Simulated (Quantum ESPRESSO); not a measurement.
# AlP (F-43m) in Quantum ESPRESSO: notebook

One crystal, AlP, is run at these levels: LDA, PBE, PBEsol, WC; tasks: dielectric tensor.

Program: Quantum ESPRESSO 7.5. These are calculated values, not measurements. Logs are shortened: lines on timing, memory, paths and dates and some standing lists are left out, and cuts for length are marked.

**Experimental background.**

A printed reference work, textbook reports, for a bulk crystal of AlP: high-frequency dielectric constant 7.56.

The runs below are set against these values where they give the same quantity.

## Step 1: The structure

Symmetry: F-43m, No. 216, cubic system. The conventional cell has a = 5.451 Å, b = 5.451 Å, c = 5.451 Å, α = 90.00°, β = 90.00°, γ = 90.00°. P (site symmetry -43m) is surrounded by 4 Al at 2.36 Å. Al (site symmetry -43m) has 4 P at 2.36 Å as nearest neighbours.

## Step 2: Dielectric tensor, LDA

pw.in reads:

```
&CONTROL
  calculation = 'scf'
  prefix = 'pwscf'
  outdir = './tmp'
  pseudo_dir = './pseudo'
  tprnfor = .true.
  tstress = .true.
  disk_io = 'low'
/
&SYSTEM
  ibrav = 0
  nat = 2
  ntyp = 2
  ecutwfc = 45
  ecutrho = 360
  nbnd = 9
  occupations = 'smearing'
  smearing = 'fd'
  degauss = 0.00367493
/
&ELECTRONS
  conv_thr = 4d-10
  electron_maxstep = 120
  mixing_beta = 0.5
/
ATOMIC_SPECIES
P     30.9738 p_lda_v1.5.uspp.F.UPF
Al    26.9815 al_lda_v1.uspp.F.UPF
CELL_PARAMETERS angstrom
   0.0000000000    2.7255000000    2.7255000000
   2.7255000000    0.0000000000    2.7255000000
   2.7255000000    2.7255000000    0.0000000000
ATOMIC_POSITIONS angstrom
P      4.0882500000    4.0882500000    4.0882500000
Al     0.0000000000    0.0000000000    0.0000000000
K_POINTS automatic
8 8 8 1 1 1
```

scf2.in reads:

```
&CONTROL
  calculation = 'scf'
  prefix = 'pwscf'
  outdir = './tmp'
  pseudo_dir = './pseudo'
  tprnfor = .true.
  tstress = .true.
  disk_io = 'low'
/
&SYSTEM
  ibrav = 0
  nat = 2
  ntyp = 2
  ecutwfc = 45
  ecutrho = 360
  nbnd = 9
  occupations = 'fixed'
/
&ELECTRONS
  conv_thr = 1d-13
  electron_maxstep = 120
  mixing_beta = 0.5
  startingpot = 'file'
  startingwfc = 'file'
/
ATOMIC_SPECIES
P     30.9738 p_lda_v1.5.uspp.F.UPF
Al    26.9815 al_lda_v1.uspp.F.UPF
CELL_PARAMETERS angstrom
   0.0000000000    2.7255000000    2.7255000000
   2.7255000000    0.0000000000    2.7255000000
   2.7255000000    2.7255000000    0.0000000000
ATOMIC_POSITIONS angstrom
P      4.0882500000    4.0882500000    4.0882500000
Al     0.0000000000    0.0000000000    0.0000000000
K_POINTS automatic
8 8 8 1 1 1
```

ph.in reads:

```
dielectric of AlP
&INPUTPH
  prefix = 'pwscf'
  outdir = './tmp'
  tr2_ph = 1d-18
  fildyn = 'dyn'
  niter_ph = 90
  alpha_mix(1) = 0.7
  epsil = .true.
  trans = .false.
  zeu = .true.
/
0.0000000000 0.0000000000 0.0000000000
```

Potentials or basis: GBRV 1.5 LDA.

Run with:

```sh
OMP_NUM_THREADS=1 pw.x -in pw.in > pw.out
OMP_NUM_THREADS=1 pw.x -in scf2.in > scf2.out
OMP_NUM_THREADS=1 ph.x -in ph.in > ph.out
```

pw.out:

```text
This program is part of the open-source Quantum ESPRESSO suite
     for quantum simulation of materials; please cite
[... 9 lines left out ...]
     --------------------
     sticks:   dense  smooth     PW     G-vecs:    dense   smooth      PW
     Sum        1303     661    211                31283    11113    1989

     Using Slab Decomposition

     bravais-lattice index     =            0
     lattice parameter (alat)  =       7.2838  a.u.
     unit-cell volume          =     273.2531 (a.u.)^3
     number of atoms/cell      =            2
     number of atomic types    =            2
     number of electrons       =         8.00
     number of Kohn-Sham states=            9
     kinetic-energy cutoff     =      45.0000  Ry
     charge density cutoff     =     360.0000  Ry
     scf convergence threshold =      4.0E-10
     mixing beta               =       0.5000
     number of iterations used =            8  plain     mixing
     Exchange-correlation= SLA  PZ   NOGX NOGC
                           (   1   1   0   0   0   0   0)

     celldm(1)=   7.283834  celldm(2)=   0.000000  celldm(3)=   0.000000
     celldm(4)=   0.000000  celldm(5)=   0.000000  celldm(6)=   0.000000

     crystal axes: (cart. coord. in units of alat)
               a(1) = (   0.000000   0.707107   0.707107 )
               a(2) = (   0.707107   0.000000   0.707107 )
               a(3) = (   0.707107   0.707107   0.000000 )

     reciprocal axes: (cart. coord. in units 2 pi/alat)
               b(1) = ( -0.707107  0.707107  0.707107 )
               b(2) = (  0.707107 -0.707107  0.707107 )
               b(3) = (  0.707107  0.707107 -0.707107 )

     PseudoPot. # 1 for P  read from file:
     p_lda_v1.5.uspp.F.UPF
     Pseudo is Ultrasoft + core correction, Zval =  5.0
     Generated by new atomic code, or converted to UPF format
     Using radial grid of  903 points,  6 beta functions with:
                l(1) =   0
                l(2) =   0
                l(3) =   1
                l(4) =   1
                l(5) =   2
                l(6) =   2
     Q(r) pseudized with  8 coefficients,  rinner =    1.300   1.300   1.300
                                                       1.300   1.300

     PseudoPot. # 2 for Al read from file:
     al_lda_v1.uspp.F.UPF
     Pseudo is Ultrasoft + core correction, Zval =  3.0
     Generated by new atomic code, or converted to UPF format
     Using radial grid of  893 points,  3 beta functions with:
                l(1) =   0
                l(2) =   1
                l(3) =   2
     Q(r) pseudized with  8 coefficients,  rinner =    0.900   0.900   0.900
                                                       0.900   0.900

     atomic species   valence    mass     pseudopotential
     P                 5.00    30.97380     P ( 1.00)
     Al                3.00    26.98150     Al( 1.00)

     24 Sym. Ops. (no inversion) found

   Cartesian axes

     site n.     atom                  positions (alat units)
         1        P      tau(   1) = (   1.0606602   1.0606602   1.0606602  )
         2        Al     tau(   2) = (   0.0000000   0.0000000   0.0000000  )

     number of k points=    60  Fermi-Dirac smearing, width (Ry)=  0.0037
                       cart. coord. in units 2pi/alat
        k(    1) = (   0.0441942   0.0441942   0.0441942), wk =   0.0078125
        k(    2) = (   0.1325825   0.1325825  -0.0441942), wk =   0.0234375
        k(    3) = (   0.2209709   0.2209709  -0.1325825), wk =   0.0234375
        k(    4) = (   0.3093592   0.3093592  -0.2209709), wk =   0.0234375
        k(    5) = (  -0.3093592  -0.3093592   0.3977476), wk =   0.0234375
        k(    6) = (  -0.2209709  -0.2209709   0.3093592), wk =   0.0234375
[... 52 lines left out ...]
        k(   59) = (   0.3093592   0.3093592   0.3093592), wk =   0.0078125
        k(   60) = (  -0.3093592  -0.3093592   0.9280777), wk =   0.0234375

     Dense  grid:    31283 G-vectors     FFT dimensions: (  45,  45,  45)

     Smooth grid:    11113 G-vectors     FFT dimensions: (  32,  32,  32)

     Initial potential from superposition of free atoms

     starting charge       7.9977, renormalised to       8.0000
     Starting wfcs are    8 randomized atomic wfcs +    1 random wfcs

     Self-consistent Calculation

     iteration #  1     ecut=    45.00 Ry     beta= 0.50
     Davidson diagonalization with overlap
     ethr =  1.00E-02,  avg # of iterations =  6.0

     total energy              =     -22.27989977 Ry
     estimated scf accuracy    <       0.09505680 Ry

     iteration #  2     ecut=    45.00 Ry     beta= 0.50
     Davidson diagonalization with overlap
     ethr =  1.19E-03,  avg # of iterations =  1.5

     total energy              =     -22.29327156 Ry
     estimated scf accuracy    <       0.00696915 Ry

     iteration #  3     ecut=    45.00 Ry     beta= 0.50
     Davidson diagonalization with overlap
     ethr =  8.71E-05,  avg # of iterations =  3.7

     total energy              =     -22.29328001 Ry
     estimated scf accuracy    <       0.00129828 Ry

     iteration #  4     ecut=    45.00 Ry     beta= 0.50
     Davidson diagonalization with overlap
     ethr =  1.62E-05,  avg # of iterations =  2.2

     total energy              =     -22.29333818 Ry
     estimated scf accuracy    <       0.00001083 Ry

     iteration #  5     ecut=    45.00 Ry     beta= 0.50
     Davidson diagonalization with overlap
     c_bands:  1 eigenvalues not converged
     ethr =  1.35E-07,  avg # of iterations =  6.1

     total energy              =     -22.29335704 Ry
     estimated scf accuracy    <       0.00000141 Ry

     iteration #  6     ecut=    45.00 Ry     beta= 0.50
     Davidson diagonalization with overlap
     ethr =  1.76E-08,  avg # of iterations =  3.3

     total energy              =     -22.29335761 Ry
     estimated scf accuracy    <       0.00000003 Ry

     iteration #  7     ecut=    45.00 Ry     beta= 0.50
     Davidson diagonalization with overlap
     ethr =  4.13E-10,  avg # of iterations =  3.7

     total energy              =     -22.29335770 Ry
     estimated scf accuracy    <          4.7E-10 Ry

     iteration #  8     ecut=    45.00 Ry     beta= 0.50
     Davidson diagonalization with overlap
     ethr =  5.92E-12,  avg # of iterations =  3.6

     End of self-consistent calculation

          k = 0.0442 0.0442 0.0442 (  1396 PWs)   bands (ev):

    -6.6483   4.4815   4.8342   4.8342   8.2379   9.3846   9.4106   9.4106
    13.5012

          k = 0.1326 0.1326-0.0442 (  1397 PWs)   bands (ev):

    -6.4178   3.2240   4.3387   4.7762   8.6332   9.5346   9.6070  10.3813
    12.6433

          k = 0.2210 0.2210-0.1326 (  1388 PWs)   bands (ev):

    -5.8839   1.3320   3.9672   4.4845   8.2224   9.8714   9.9792  11.7064
    12.7168

          k = 0.3094 0.3094-0.2210 (  1406 PWs)   bands (ev):

    -5.2256  -0.2049   3.7907   4.1869   7.8877   9.6716   9.7535  12.9133
    14.2371

          k =-0.3094-0.3094 0.3977 (  1395 PWs)   bands (ev):

    -4.9619  -0.6967   3.8308   4.0176   7.7942   9.4697   9.7711  13.0918
    15.2860

          k =-0.2210-0.2210 0.3094 (  1396 PWs)   bands (ev):

    -5.4356   0.2289   4.0351   4.0608   7.9593   9.5766  10.0496  12.3871
    13.9723

          k =-0.1326-0.1326 0.2210 (  1388 PWs)   bands (ev):

    -6.0887   1.9560   4.2466   4.4030   8.3443   9.6318  10.2303  11.0966
    12.7203

          k =-0.0442-0.0442 0.1326 (  1404 PWs)   bands (ev):

    -6.5319   3.8525   4.5812   4.6736   8.6664   9.0993   9.8047   9.8940
    12.7188

          k = 0.2210 0.0442 0.0442 (  1392 PWs)   bands (ev):

    -6.3030   3.0696   4.1896   4.2490   8.5387   9.3301  10.4733  10.4990
    12.0677
[... 61 lines left out ...]
          k = 0.5745 0.0442 0.0442 (  1383 PWs)   bands (ev):

    -4.6415  -0.0283   2.6896   2.8722   6.6649   7.5850  14.1054  14.2006
    15.9529

          k =-0.0442-0.5745 0.6629 (  1389 PWs)   bands (ev):

    -4.3261  -0.3637   2.1762   2.6644   6.9460   8.0398  13.8045  14.8015
    15.3955

          k = 0.0442-0.4861 0.5745 (  1392 PWs)   bands (ev):

    -4.3487  -0.2138   1.4494   2.9482   7.4521   9.9128  12.3840  13.3489
    14.2093

          k = 0.1326-0.3977 0.4861 (  1393 PWs)   bands (ev):

    -4.6505  -0.3393   2.0354   3.4710   8.1923  10.0283  11.5640  12.4696
    13.8191

          k = 0.2210-0.3094 0.3977 (  1400 PWs)   bands (ev):

    -4.9977  -0.4631   3.3847   3.9451   8.1943   9.3369  10.1373  12.9328
    14.5641

          k =-0.6629 0.0442 0.0442 (  1387 PWs)   bands (ev):

    -4.3417  -0.4389   2.5613   2.7641   6.4739   7.3932  15.1692  15.1935
    16.1960

          k =-0.5745 0.1326-0.0442 (  1387 PWs)   bands (ev):

    -4.6017  -0.0281   2.3369   2.8070   7.1313   8.2095  12.8091  14.1503
    15.6293

          k =-0.4861 0.2210-0.1326 (  1394 PWs)   bands (ev):

    -4.8700   0.0122   2.4136   3.3342   7.9588  10.0472  10.8816  11.9404
    15.1512

          k =-0.4861 0.0442 0.0442 (  1395 PWs)   bands (ev):

    -5.0889   0.6356   2.9415   3.0841   7.0162   7.9850  13.0073  13.1870
    14.8665

          k =-0.3977 0.1326-0.0442 (  1393 PWs)   bands (ev):

    -5.4683   1.1389   3.0164   3.5371   7.9378   9.0930  10.9784  12.0527
    13.9443

          k =-0.3094 0.0442 0.0442 (  1377 PWs)   bands (ev):

    -5.9714   2.2423   3.7576   3.7702   7.9989   9.2660  11.0362  11.2992
    12.5573

          k = 0.1326 0.1326 0.1326 (  1387 PWs)   bands (ev):

    -6.3064   2.6255   4.5746   4.5746   8.2760   9.8326   9.8326  10.7088
    12.9786

          k = 0.2210 0.2210 0.0442 (  1377 PWs)   bands (ev):

    -5.9814   1.8759   3.4684   4.5951   8.8943   9.8039   9.9733  11.0143
    12.1255

          k = 0.3094 0.3094-0.0442 (  1393 PWs)   bands (ev):

    -5.4042   0.7782   2.5188   4.2423   8.8101  10.1829  10.5093  11.3392
    12.2822

          k =-0.3094-0.3094 0.5745 (  1391 PWs)   bands (ev):

    -4.8360  -0.2861   2.3480   3.8236   8.2479  10.0603  10.6946  12.8450
    13.9581

          k =-0.2210-0.2210 0.4861 (  1400 PWs)   bands (ev):

    -4.8264  -0.3118   2.6224   3.5575   7.9477  10.0891  10.9884  11.7945
    15.1069

          k =-0.1326-0.1326 0.3977 (  1397 PWs)   bands (ev):

    -5.3893   0.7767   3.1754   3.5356   7.9668   9.7229  10.7388  11.3879
    14.6272

          k = 0.3094 0.1326 0.1326 (  1390 PWs)   bands (ev):

    -5.7759   1.3304   3.8580   3.8793   8.3660   9.7146  10.6310  10.7544
    13.5104

          k = 0.3977 0.2210 0.0442 (  1388 PWs)   bands (ev):
[... 74 lines left out ...]
          k = 0.3977 0.2210 0.2210 (  1400 PWs)   bands (ev):

    -5.1307  -0.1318   3.4148   3.7798   8.1686   9.5266  10.4300  12.0284
    14.6034

          k =-0.2210-0.3977 0.8397 (  1398 PWs)   bands (ev):

    -4.7546  -0.2293   2.2485   3.4023   8.7122   9.3520  11.5238  12.0117
    14.2516

          k =-0.1326-0.3094 0.7513 (  1393 PWs)   bands (ev):

    -4.3899  -0.1319   1.4147   2.7803   8.3568  10.5022  11.4807  12.2020
    14.1636

          k =-0.8397 0.2210 0.2210 (  1398 PWs)   bands (ev):

    -4.5796  -0.2981   1.8659   3.3957   7.6532  10.6870  11.6888  11.9112
    14.7630

          k = 0.3094 0.3094 0.3094 (  1401 PWs)   bands (ev):

    -5.0877  -0.5571   4.1157   4.1157   7.5640   9.6381   9.6382  12.9526
    15.5238

          k =-0.3094-0.3094 0.9281 (  1396 PWs)   bands (ev):

    -4.8766  -0.5968   3.1379   3.9118   8.2019   9.4642  10.1380  13.2324
    15.0814

     the Fermi energy is     5.6558 ev

!    total energy              =     -22.29335770 Ry
     estimated scf accuracy    <          1.6E-11 Ry
     smearing contrib. (-TS)   =      -0.00000000 Ry
     internal energy E=F+TS    =     -22.29335770 Ry

     The total energy is F=E-TS. E is the sum of the following terms:
     one-electron contribution =       3.52311838 Ry
     hartree contribution      =       1.83245653 Ry
     xc contribution           =     -10.18022208 Ry
     ewald contribution        =     -17.46871052 Ry

     convergence has been achieved in   8 iterations

     Forces acting on atoms (cartesian axes, Ry/au):

     atom    1 type  1   force =     0.00000000   -0.00000000   -0.00000000
     atom    2 type  2   force =    -0.00000000    0.00000000    0.00000000

     Total force =     0.000000     Total SCF correction =     0.000000

     Computing stress (Cartesian axis) and pressure

          total   stress  (Ry/bohr**3)                   (kbar)     P=       -8.99
  -0.00006114  -0.00000000   0.00000000           -8.99       -0.00        0.00
  -0.00000000  -0.00006114  -0.00000000           -0.00       -8.99       -0.00
   0.00000000  -0.00000000  -0.00006114            0.00       -0.00       -8.99

=------------------------------------------------------------------------------=
   JOB DONE.
=------------------------------------------------------------------------------=
```

It took 49 s on 1 thread of Intel Xeon 6975P-C (Granite Rapids), shared host; peak memory 0.17 GiB.

Results:

```
Free energy                             : -303.3166 eV
Pressure                                : -0.9 GPa
Electronic dielectric tensor (diagonal) : 8.38
Born charges (mean of the diagonal)     : P -2.21; Al +2.21 e
```

Electronic dielectric tensor:
```
8.38 0.00 0.00
0.00 8.38 0.00
0.00 0.00 8.38
```

Born effective charge tensors (e):
atom 1, P
```
-2.21  0.00  0.00
 0.00 -2.21  0.00
 0.00  0.00 -2.21
```
atom 2, Al
```
2.21 0.00 0.00
0.00 2.21 0.00
0.00 0.00 2.21
```

## Step 3: Dielectric tensor, PBE

pw.in: that of step 2 with these lines changed.

```diff
@@ -26,4 +26,4 @@
 ATOMIC_SPECIES
-P     30.9738 p_lda_v1.5.uspp.F.UPF
-Al    26.9815 al_lda_v1.uspp.F.UPF
+P     30.9738 p_pbe_v1.5.uspp.F.UPF
+Al    26.9815 al_pbe_v1.uspp.F.UPF
 CELL_PARAMETERS angstrom
```

scf2.in: that of step 2 with these lines changed.

```diff
@@ -26,4 +26,4 @@
 ATOMIC_SPECIES
-P     30.9738 p_lda_v1.5.uspp.F.UPF
-Al    26.9815 al_lda_v1.uspp.F.UPF
+P     30.9738 p_pbe_v1.5.uspp.F.UPF
+Al    26.9815 al_pbe_v1.uspp.F.UPF
 CELL_PARAMETERS angstrom
```

ph.in is that of step 2.

Potentials or basis: GBRV 1.5 PBE.

Run with:

```sh
OMP_NUM_THREADS=1 pw.x -in pw.in > pw.out
OMP_NUM_THREADS=1 pw.x -in scf2.in > scf2.out
OMP_NUM_THREADS=1 ph.x -in ph.in > ph.out
```

pw.out:

```text
This program is part of the open-source Quantum ESPRESSO suite
     for quantum simulation of materials; please cite
[... 9 lines left out ...]
     --------------------
     sticks:   dense  smooth     PW     G-vecs:    dense   smooth      PW
     Sum        1303     661    211                31283    11113    1989

     Using Slab Decomposition

     bravais-lattice index     =            0
     lattice parameter (alat)  =       7.2838  a.u.
     unit-cell volume          =     273.2531 (a.u.)^3
     number of atoms/cell      =            2
     number of atomic types    =            2
     number of electrons       =         8.00
     number of Kohn-Sham states=            9
     kinetic-energy cutoff     =      45.0000  Ry
     charge density cutoff     =     360.0000  Ry
     scf convergence threshold =      4.0E-10
     mixing beta               =       0.5000
     number of iterations used =            8  plain     mixing
     Exchange-correlation= SLA  PW   PBE  PBE
                           (   1   4   3   4   0   0   0)

     celldm(1)=   7.283834  celldm(2)=   0.000000  celldm(3)=   0.000000
     celldm(4)=   0.000000  celldm(5)=   0.000000  celldm(6)=   0.000000

     crystal axes: (cart. coord. in units of alat)
               a(1) = (   0.000000   0.707107   0.707107 )
               a(2) = (   0.707107   0.000000   0.707107 )
               a(3) = (   0.707107   0.707107   0.000000 )

     reciprocal axes: (cart. coord. in units 2 pi/alat)
               b(1) = ( -0.707107  0.707107  0.707107 )
               b(2) = (  0.707107 -0.707107  0.707107 )
[... 45 lines left out ...]
        k(    5) = (  -0.3093592  -0.3093592   0.3977476), wk =   0.0234375
        k(    6) = (  -0.2209709  -0.2209709   0.3093592), wk =   0.0234375
[... 52 lines left out ...]
        k(   59) = (   0.3093592   0.3093592   0.3093592), wk =   0.0078125
        k(   60) = (  -0.3093592  -0.3093592   0.9280777), wk =   0.0234375

     Dense  grid:    31283 G-vectors     FFT dimensions: (  45,  45,  45)

     Smooth grid:    11113 G-vectors     FFT dimensions: (  32,  32,  32)

     Initial potential from superposition of free atoms

     starting charge       7.9974, renormalised to       8.0000
     Starting wfcs are    8 randomized atomic wfcs +    1 random wfcs

     Self-consistent Calculation

     iteration #  1     ecut=    45.00 Ry     beta= 0.50
     Davidson diagonalization with overlap
     ethr =  1.00E-02,  avg # of iterations =  6.0

     total energy              =     -22.30393518 Ry
     estimated scf accuracy    <       0.09385553 Ry
[... 43 lines left out ...]
     iteration #  8     ecut=    45.00 Ry     beta= 0.50
     Davidson diagonalization with overlap
     ethr =  4.12E-11,  avg # of iterations =  2.3

     End of self-consistent calculation

          k = 0.0442 0.0442 0.0442 (  1396 PWs)   bands (ev):

    -6.4541   4.6790   5.0197   5.0197   8.6140   9.6685   9.6879   9.6879
    13.7205
[... 293 lines left out ...]
    -4.6992  -0.3568   3.3504   4.1050   8.5226   9.7647  10.4113  13.5708
    15.4311

     the Fermi energy is     5.9073 ev

!    total energy              =     -22.31715668 Ry
     estimated scf accuracy    <          4.0E-11 Ry
     smearing contrib. (-TS)   =      -0.00000000 Ry
     internal energy E=F+TS    =     -22.31715668 Ry

     The total energy is F=E-TS. E is the sum of the following terms:
     one-electron contribution =       3.55825760 Ry
     hartree contribution      =       1.84791116 Ry
     xc contribution           =     -10.25461492 Ry
     ewald contribution        =     -17.46871052 Ry

     convergence has been achieved in   8 iterations

     Forces acting on atoms (cartesian axes, Ry/au):

     atom    1 type  1   force =    -0.00000000    0.00000000    0.00000000
     atom    2 type  2   force =    -0.00000000    0.00000000    0.00000000

     Total force =     0.000000     Total SCF correction =     0.000000

     Computing stress (Cartesian axis) and pressure

          total   stress  (Ry/bohr**3)                   (kbar)     P=       26.22
   0.00017822   0.00000000   0.00000000           26.22        0.00        0.00
   0.00000000   0.00017822   0.00000000            0.00       26.22        0.00
   0.00000000   0.00000000   0.00017822            0.00        0.00       26.22

=------------------------------------------------------------------------------=
   JOB DONE.
=------------------------------------------------------------------------------=
```

Run time: 53 s. Hardware: 1 thread of Intel Xeon 6975P-C (Granite Rapids), shared host; peak memory 0.17 GiB.

Results:

```
Free energy                             : -303.6404 eV
Pressure                                : 2.6 GPa
Electronic dielectric tensor (diagonal) : 8.11
Born charges (mean of the diagonal)     : P -2.22; Al +2.22 e
```

Electronic dielectric tensor:
```
8.11 0.00 0.00
0.00 8.11 0.00
0.00 0.00 8.11
```

Born effective charge tensors (e):
atom 1, P
```
-2.22  0.00  0.00
 0.00 -2.22  0.00
 0.00  0.00 -2.22
```
atom 2, Al
```
2.22 0.00 0.00
0.00 2.22 0.00
0.00 0.00 2.22
```

(Continued in part 2 of 3.)
